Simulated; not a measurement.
## Convergence of WO2 with the smearing width on a coarse mesh

The calculation used an electronic-structure code, DFT PBE, scalar-relativistic, plane waves, PAW.

```yaml
crystal:
  lattice:
    - [4.86000, 0.00000, 0.00000]
    - [0.00000, 4.86000, 0.00000]
    - [0.00000, 0.00000, 2.77000]
  atoms:
    - { symbol: W, position: [0.00000, 0.00000, 0.00000] }
    - { symbol: W, position: [0.50000, 0.50000, 0.50000] }
    - { symbol: O, position: [0.30000, 0.30000, 0.00000] }
    - { symbol: O, position: [0.20000, 0.80000, 0.50000] }
    - { symbol: O, position: [0.70000, 0.70000, 0.00000] }
    - { symbol: O, position: [0.80000, 0.20000, 0.50000] }
```

```
plane-wave cutoff : 420 eV
Γ-centred k-mesh  : 4×4×6
spin treatment    : unpolarised
```

The atoms stay fixed while the smearing width on a coarse mesh is varied. ΔE is the energy extrapolated to zero smearing, less that of the reference run (8×8×12 Γ-centred mesh, Gaussian smearing 0.1 eV). The cell isn't necessarily relaxed at this level. Spin–orbit coupling is left out. Pressure is positive in compression.

| rule, width (eV) | ΔE (meV/atom) | ΔF, free energy (meV/atom) | P (GPa) | largest change of a force component (eV/Å) |
| --- | --- | --- | --- | --- |
| Gaussian 0.01 | ? | ? | ? | ? |
| Gaussian 0.05 | -7.51 | -6.77 | 20.60 | 0.095 |
| Gaussian 0.1 | -7.76 | -8.17 | 20.60 | 0.104 |
| Gaussian 0.2 | -8.87 | -12.2 | 20.62 | 0.106 |
| Gaussian 0.4 | -9.50 | -24.5 | 20.84 | 0.050 |

Q: Fill in the withheld rows.

A: The withheld rows:

```tsv
rule, width (eV)	ΔE (meV/atom)	ΔF, free energy (meV/atom)	P (GPa)	largest change of a force component (eV/Å)
Gaussian 0.01	-7.40	-6.17	20.62	0.082
```

Cost: 5 runs of about 0.37 core-minutes in all, on AMD EPYC 7R43 (Zen 3) (shared hosts).